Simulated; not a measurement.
Method: DFT PBE, scalar-relativistic, plane waves, PAW. Settings: cutoff 420 eV, Γ-centred meshes spaced at most about 0.3 Å⁻¹, and about 0.25 Å⁻¹ or finer for metals (2π included), Gaussian smearing. No spin polarisation.

These are static total energies at zero pressure.

Compare these two cells of Ag₂F, each relaxed at this level.

1.

```yaml
crystal:
  lattice:
    - [2.95803, 0.00000, 0.00000]
    - [-1.47901, 2.56173, 0.00000]
    - [0.00000, 0.00000, 6.84877]
  atoms:
    - { symbol: Ag, position: [0.00000, 0.00000, 0.19218] }
    - { symbol: Ag, position: [0.00000, 0.00000, 0.80782] }
    - { symbol: F, position: [0.00000, 0.00000, 0.50000] }
```

2.

```yaml
crystal:
  lattice:
    - [3.04638, 0.00000, 0.00000]
    - [-1.52319, 2.63824, 0.00000]
    - [0.00000, 0.00000, 5.79001]
  atoms:
    - { symbol: Ag, position: [0.33333, 0.66667, 0.69195] }
    - { symbol: Ag, position: [0.66667, 0.33333, 0.30805] }
    - { symbol: F, position: [0.00000, 0.00000, 0.00000] }
```

Question: Which is lower in energy, and by how much?

Answer: Cell 2 is lower, by 212 meV/atom. Cell 1 has space group P6/mmm (No. 191), 17.3 Å³/atom and no gap on its mesh; cell 2 has the anti-cadmium iodide type, space group P-3m1 (No. 164), 15.5 Å³/atom and no gap. Counting F atoms around Ag (those within 1.25 times the shortest such distance or 1.15 times the sum of covalent radii; the shortest distance is added where it is long for a bond), cell 1 has Ag 1 and cell 2 has Ag 3 from 2.5 Å. The denser one is the lower, and pressure would at first widen the difference. Origin: cell 1, invented; cell 2, reached from a cell as deposited in COD, among other starts.

In P6/mmm, P-3m1 an odd number of electrons in the primitive cell allows no gap without spin; a larger cell or a magnetic state could open one. A magnetic state wasn't ruled out in cells without spin, among them P6/mmm, P-3m1. Cells relaxed within their symmetry can be saddle points.
